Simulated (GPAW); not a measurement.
Runs of GPAW 26.7.0 on Cu2O (Cuprite). Symmetry: Pn-3m, No. 224, cubic system. The conventional cell has a = 4.260 Å, b = 4.260 Å, c = 4.260 Å, α = 90.00°, β = 90.00°, γ = 90.00°. Around Cu (site symmetry -3m) lie 2 O at 1.84 Å. O (site symmetry -43m) is surrounded by 4 Cu at 1.84 Å. 

| task | level | potentials or basis | cell | optimizer | fmax | max steps | convergence | band path | gap on the mesh (eV) | pressure (GPa) | relaxed volume (Å³/atom) |
| --- | --- | --- | --- | --- | --- | --- | --- | --- | --- | --- | --- |
| relaxation of cell and atoms | PBEsol | PAW data sets generated in the run's folder for this functional, pw | relaxed | LBFGS | 0.02 eV/Å | 100 | density=1e-05 forces=0.0001 | - | (a) | 0.0 | 12.80 |
| band structure | revPBE | the program's PAW data sets (release 1.2.1) made for this functional, pw | as given | - | - | - | - | GXMGRX,MR | 0.55 | 8.9 | - |
| relaxation of cell and atoms | RPBE | the program's PAW data sets (release 1.2.1) made for this functional, pw | relaxed | LBFGS | 0.02 eV/Å | 100 | density=1e-05 forces=0.0001 | - | 0.38 | 0.1 | 14.01 |
| band structure | RPBE | the program's PAW data sets (release 1.2.1) made for this functional, pw | as given | - | - | - | - | GXMGRX,MR | 0.55 | (b) | - |

Alike in all rows: no spin polarisation; k mesh 6 × 6 × 6; cutoff (eV) 800; smearing fermi-dirac 0.05 eV.

Q: Fill in the values left out.

A: (a) 0.53; (b) 10.2.

Caveats: with these Cu and Au data sets, volumes or pressures lay over 1.5 % or 2 GPa off other programs in two to four cells of ten; the real-space grid changes only in steps as the cell moves (some runs).

A k mesh can miss the band edges.

Wall-clock times with 6 atoms in the input: PBEsol cell relaxation, 4 min; RPBE cell relaxation, 6.1 min; revPBE band structure, 6.8 min; RPBE band structure, 7.1 min. They ran on one thread of Arm Neoverse V1. This isn't a like-for-like benchmark. The hosts were shared, so the times are rough.
